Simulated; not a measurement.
Runs of the program on AlAs. It takes space group F-43m (No. 216, cubic). Conventional cell: a = 5.661 Å, b = 5.661 Å, c = 5.661 Å, α = 90.00°, β = 90.00°, γ = 90.00°. Around As (site symmetry -43m) lie 4 Al at 2.45 Å. Al (site symmetry -43m) is surrounded by 4 As at 2.45 Å.

```tsv
task	level	cell	k mesh	cutoff (eV)	points for each segment of the path	mesh quality	gap on the mesh (eV)	pressure (GPa)	relaxed volume (Å³/atom)
relaxation of cell and atoms	revPBE+D3(BJ)	relaxed	8 × 8 × 8	420	-	not flagged	(b)	0.0	22.36
band structure	r2SCANh	as given	4 × 4 × 4	500	4	coarse	2.25	0.6	-
relaxation of cell and atoms	revPBE+D4	relaxed	8 × 8 × 8	420	-	not flagged	1.48	0.0	(a)
relaxation of cell and atoms	LDA	relaxed	8 × 8 × 8	420	-	not flagged	(c)	0.0	22.30
band structure	PBEsol	as given	8 × 8 × 8	420	14	not flagged	1.33	0.5	-
```

Alike in all rows: potentials or basis built-in PAW; no spin polarisation; smearing fermi-dirac 0.05 eV.

Question: Estimate the missing entries.

Answer: (a) 22.46; (b) 1.47; (c) 1.32.

Caveats: some runs use coarse meshes; the PAW data sets come from PBE, with cores solved anew for the run's functional, which leaves a small shift of forces and pressure; the plane-wave basis is chosen anew once the cell has moved, so the energies of steps on either side of that aren't comparable (some runs); the thresholds are loose for stress (some runs).

A k mesh can miss the band edges, and the runs leave out spin-orbit coupling on As.

Runs at the PBE level aren't shown here.

Wall-clock times with 2 atoms in the input: PBEsol band structure, 9.4 s; LDA cell relaxation, 16 s; revPBE+D3(BJ) cell relaxation, 17 s; revPBE+D4 cell relaxation, 18 s; r2SCANh band structure, 5.4 min. They ran on 2 threads of Intel Xeon at 2.5 GHz (Skylake/Cascade Lake). The times give a sense of scale, and aren't a controlled comparison. The hosts were shared with other jobs. The program was a development build.
